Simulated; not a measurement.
ZrRh: how the energy converges with the cutoff

ZrRh, P1, a = 4.785 Å, b = 3.106 Å, c = 4.783 Å, α, β, γ = 90.4°, 90.8°, 89.3°. The program: PBE, PAW, cutoff varied, Γ-centred 6×10×6 mesh on 4 atoms, Gaussian smearing 0.10 eV; no spin polarisation. Single points at one geometry with displaced atoms, the cutoff alone changed; ΔE is the energy at zero smearing over the run at 420 eV. The runs up to 350 eV lie under the cutoff recommended for these PAW datasets.

| cutoff (eV) | ΔE (meV/atom) |
| --- | --- |
| 200 | ? |
| 250 | 844.41 |
| 300 | 93.27 |
| 350 | 7.16 |

Question: Assume ΔE falls exponentially with the cutoff, fit y = ln ΔE against x, the cutoff in eV, to the other rows, and predict the missing value.

Answer: y = 6.739, 4.535, 1.969. Means x = 300.0, y = 4.4143; Σ(Δx)² = 5000, ΣΔxΔy = -238.5; the slope is their ratio. y = 18.72 − 0.04770 x, a factor of ten per 48 eV. At 200 eV this gives ΔE = 9701.15 meV/atom. The run gave 5812.59, a ratio of 1.67. Between neighbouring rows the decay runs from a factor of ten per 45 eV to one per 60 eV, so one exponential is only a rough guide.

2 further runs of this set didn't finish or converge.

Time and hardware: 5 of the runs behind this (PBE single point; inputs of 4 atoms) needed 8.9 to 15 s of wall time each (median 11 s), on 2 threads (processor not recorded). The program was a development build.
